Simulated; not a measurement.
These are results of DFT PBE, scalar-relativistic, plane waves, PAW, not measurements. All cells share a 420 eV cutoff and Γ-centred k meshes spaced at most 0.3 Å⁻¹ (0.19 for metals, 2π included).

Temperature and zero-point effects are left out. Larger cells and other orderings weren't all tried, so the list isn't exhaustive. For metals, differences of a few meV/atom aren't resolved. Weakly bound directions are ill-defined at this level, which has no dispersion term (WSe2 P6_3/mmc). Spin–orbit coupling is left out. No run is spin-polarised.

6 distinct structures were compared, and only named types are asked about.

**Question.** Which is lower for WSe₂, the cubic Laves (C15) or the 2H molybdenite structure, and by how much?

**Answer.** The 2H molybdenite structure, by 2284 meV/atom. It takes 23.9 Å³/atom against 18.2.

Cost: 12 of the runs behind this (PBE cell relaxation) took 8.3 s to 13 min of wall time each (median 1.9 min), on 1 to 4 threads of various Arm Neoverse and Intel Xeon processors (where recorded). Some hosts were shared, and the program was a development build.
